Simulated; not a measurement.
CrWN2:

```
W Cr N
1.0
     1.42846    0.82472    5.32955
    -1.42846    0.82472    5.32955
     0.00000   -1.64944    5.32955
W Cr N
1 1 2
Direct
  0.00161 0.00161 0.00161
  0.16791 0.16791 0.16791
  0.75263 0.75263 0.75263
  0.58305 0.58305 0.58305
```

The cell comes from a database or a generator and needn't be the stable form of this composition.

Base run:

```yaml
Program: an electronic-structure code
Functional: r2SCAN
Potentials_or_basis: built-in PAW
Cutoff: 500 eV
Density_cutoff: 2000 eV
k_mesh: 11 × 11 × 11
Occupations: fermi-dirac, width 0.05 eV
Spin: collinear spin, ferromagnetic start
Starting_moments: "[0.0, 3.0, 0.0, 0.0] μB"
```

Its results: band gap on the k mesh none (metal or under the smearing width); pressure 6.0 GPa; net moment 2.79 μB per cell; site moments W +0.04; Cr +2.33; N +0.00, +0.03 μB; largest force 0.766 eV/Å.

Question: The run is repeated on the same cell with these changes: functional from r2SCAN to PBEsol; cutoff from 500 eV to 420 eV; density cutoff from 2000 eV to 1680 eV. What comes out?

Answer: Band gap on the k mesh none (metal or under the smearing width); pressure -9.2 GPa; net moment 1.53 μB per cell; site moments W +0.03; Cr +1.29; N -0.01, +0.01 μB; largest force 0.296 eV/Å.

Caveats: a cell with one magnetic atom can't hold antiferromagnetic order, which such compounds often take; the PAW data sets come from PBE, with cores solved anew for the run's functional, which leaves a small shift of forces and pressure; the magnetic or orbital state may not be the lowest (some runs).

Not every run made on this cell is shown here.

Wall-clock times with 4 atoms in the input: PBEsol band structure, 69 s on one thread of Intel Xeon at 2.3 GHz; r2SCAN band structure, 85 s on 2 threads of Intel Xeon Platinum 8375C (Ice Lake). Launch command of the longer: `dft run input.yaml --threads 2 --pin off --max-ram 5632MiB --backend cpu --events-out ev --progress --plain --runs-dir out`. The times give a sense of scale, and aren't a controlled comparison. The hosts were shared with other jobs. The program was a development build.
